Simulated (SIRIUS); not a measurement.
# HfN under changes of volume

One of the cells (11.712 Å³/atom); the others are scaled copies at fixed shape and fractional positions:

```
CELL_PARAMETERS angstrom
0.00000 2.27094 2.27094
2.27094 0.00000 2.27094
2.27094 2.27094 0.00000
ATOMIC_POSITIONS crystal
Hf 0.00000 0.00000 0.00000
N 0.50000 0.50000 0.50000
```

```yaml
Program: SIRIUS 7.10.0
Functional: PBEsol
Potentials_or_basis: PseudoDojo 0.4.1 PBEsol standard (scalar relativistic)
Cutoff: 1152 eV
Density_cutoff: 4606 eV
k_mesh: 10 × 10 × 10
Occupations: fermi-dirac, width 0.05 eV
Spin: no spin polarisation
```

```csv
volume (Å³/atom),energy over the lowest point (meV/atom),pressure (GPa)
10.793,27.49,16.7
11.023,8.86,9.5
11.252,0.00,3.0
11.712,7.74,-8.0
11.941,22.64,-12.7
12.171,?,?
```

Question: What does the run at 12.171 Å³/atom give?

Answer: Energy over the lowest point 43.90 meV/atom; pressure -16.9 GPa.

Worked out: A Birch-Murnaghan fit of order 3 (a polynomial in V^(-2/3)) to the other rows has its minimum at 11.37 Å³/atom with B0 = V·E''(V) = 287 GPa and B' = 4.1. It gives 44.05 meV/atom at 12.171 Å³/atom, against the run's 43.90, and -dE/dV = -17.0 GPa, against -16.9.

Energies are extrapolated to zero smearing.

Timing: 6 timed runs behind this (PBEsol single point; inputs of 2 atoms) needed 50 to 68 s of wall time each (median 55 s), on one thread of Arm Neoverse V1. The hosts were shared with other jobs, which can slow a run.
